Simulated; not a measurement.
Input and command of a calculation (plane waves; scalar-relativistic PAW potentials unless the input names others):

```yaml
crystal:
  lattice:
    - [2.6052347106, 1.5041329615, 4.9021597314]
    - [-2.6052347106, 1.5041329615, 4.9021597314]
    - [0.0, -3.0082659229, 4.9021597314]
  atoms:
    - { symbol: Zn, position: [0.3663585559, 0.3663585559, 0.3663585559] }
    - { symbol: Zn, position: [0.6336414441, 0.6336414441, 0.6336414441] }
    - { symbol: Sn, position: [0.1501688642, 0.1501688642, 0.1501688642] }
    - { symbol: Sn, position: [0.8498311358, 0.8498311358, 0.8498311358] }
    - { symbol: O, position: [0.0505505874, 0.4454694453, 0.7597792595] }
    - { symbol: O, position: [0.7597792595, 0.0505505874, 0.4454694453] }
    - { symbol: O, position: [0.4454694453, 0.7597792595, 0.0505505874] }
    - { symbol: O, position: [0.9494494126, 0.5545305547, 0.2402207405] }
    - { symbol: O, position: [0.5545305547, 0.2402207405, 0.9494494126] }
    - { symbol: O, position: [0.2402207405, 0.9494494126, 0.5545305547] }
basis:
  ecutwfc: 420
kpoints:
  mp_grid: { grid: [1, 1, 1] }
hamiltonian:
  xc: pbe
scf:
  occupations: { method: gaussian, width: 0.05 }
  max_iter: 50
output:
  forces: true
  eigenvalues: true
  stress: true
```

```bash
dft run input.yaml --threads 2 --pin off --max-ram 5120MiB --backend cpu --events-out ev --progress --plain --runs-dir out
```

Abridged log:
```
Basis set: ecut = 420 eV, 2249 PW (Γ), exchange–correlation on 80×80×80 points (8 copies of the dense FFT grid, shifted against one another)
Bands: 54, of which v1, the nominal top of the filled ones, is band 44 counted from 1 (43 counted from 0)
Symmetry: 6 space group operations
k-points: 1
SCF iter   1: F=—  HF=-22088.273250 eV  |F-HF|=—  |Δ(HF+E_count)|=         —  Δρ=1.61e-2  dr2=1.88e-1  ethr=1.77e-3  ⟨swp⟩=6.0  Hψ=221  notcnv=0
SCF iter   2: F=—  HF=-22088.225349 eV  |F-HF|=—  |Δ(HF+E_count)|=   4.79e-2  Δρ=7.37e-3  dr2=2.12e-2  ethr=2.14e-4  ⟨swp⟩=2.0  Hψ=78  notcnv=0  defer=4
SCF iter   3: F=—  HF=-22088.223921 eV  |F-HF|=—  |Δ(HF+E_count)|=   1.43e-3  Δρ=2.98e-3  dr2=4.63e-3  ethr=2.41e-5  ⟨swp⟩=1.0  Hψ=50  notcnv=0  defer=1
automatic band count: iteration 3 solves 51 bands in place of 54: the levels show a gap, and the empty bands left out lie too high to hold charge; the band table lists the bands solved (type scf.n_extra_bands for more)
SCF iter   4: F=—  HF=-22088.224359 eV  |F-HF|=—  |Δ(HF+E_count)|=   4.38e-4  Δρ=6.46e-4  dr2=2.62e-4  ethr=5.26e-6  ⟨swp⟩=2.0  Hψ=78  notcnv=0  defer=1
SCF iter   5: F=—  HF=-22088.224337 eV  |F-HF|=—  |Δ(HF+E_count)|=   2.14e-5  Δρ=2.84e-4  dr2=6.45e-5  ethr=2.97e-7  ⟨swp⟩=2.0  Hψ=78  notcnv=0  defer=1
SCF iter   6: F=—  HF=-22088.224365 eV  |F-HF|=—  |Δ(HF+E_count)|=   2.75e-5  Δρ=1.10e-4  dr2=1.20e-5  ethr=7.33e-8  ⟨swp⟩=2.0  Hψ=78  notcnv=0  defer=1
SCF iter   7: F=—  HF=-22088.224369 eV  |F-HF|=—  |Δ(HF+E_count)|=   4.44e-6  Δρ=2.60e-5  dr2=8.76e-7  ethr=1.37e-8  ⟨swp⟩=2.0  Hψ=78  notcnv=0  defer=1
SCF iter   8: F=-22088.224370 eV  HF=-22088.224370 eV  |F-HF|=1.47e-9  |Δ(HF+E_count)|=   3.58e-7  Δρ=5.28e-6  dr2=3.03e-8  ethr=1.14e-10  ⟨swp⟩=9.0  Hψ=241  notcnv=0
SCF 1 converged in 8 iterations: F = -22088.224370 eV  dr2 = 3.03e-8
SCF converged after 8 iterations
Free energy (F): -22088.224370 eV
Harris-Foulkes:  -22088.224370 eV  (|F-HF|=1.47e-9)
Internal energy: -22088.224370 eV  (E = F + TS)
E sigma→0 (E₀):  -22088.224370 eV
Fermi energy:    9.643502 eV
--- Forces (eV/Å), atoms counted from 1 ---
  atom   1  Zn     0.00000000     0.00000000     0.19409465
  atom   2  Zn     0.00000000     0.00000000    -0.19409465
  atom   3  Sn     0.00000000     0.00000000     0.25709617
  atom   4  Sn     0.00000000     0.00000000    -0.25709617
  atom   5  O      0.24680821     0.08241454     0.31783445
  atom   6  O     -0.19477719     0.17253491     0.31783445
  atom   7  O     -0.05203102    -0.25494945     0.31783445
  atom   8  O     -0.24680821    -0.08241454    -0.31783445
  atom   9  O      0.05203102     0.25494945    -0.31783445
  atom  10  O      0.19477719    -0.17253491    -0.31783445
--- Stress (GPa, compression-positive) ---
        9.825308       0.000002       0.000000
       -0.000002       9.825308       0.000000
        0.000000       0.000000      -4.743998
  P = ⅓ Tr σ = 4.9689 GPa (49.689 kbar)
```

Problem. What is wrong with this input?

Solution. The fault is one k-point for a small cell (kpoints.mp_grid.grid: [6, 6, 6] → [1, 1, 1], the first being the value of the sound run). Setting it back cures it. The run converged all the same, with an energy at zero smearing 262 meV/atom above the reference's, pressure 4.97 GPa, largest force 0.411 eV/Å, gap on the mesh 1.49 eV, so convergence alone doesn't show that an input is right. A reference run from the same start on usual settings converged with pressure 7.17 GPa, largest force 0.302 eV/Å, gap on the mesh 1.59 eV.

Time: 0.97 s on 2 threads of Intel(R) Xeon(R) Processor @ 2.70GHz, with other jobs on the host, peak memory 0.35 GiB.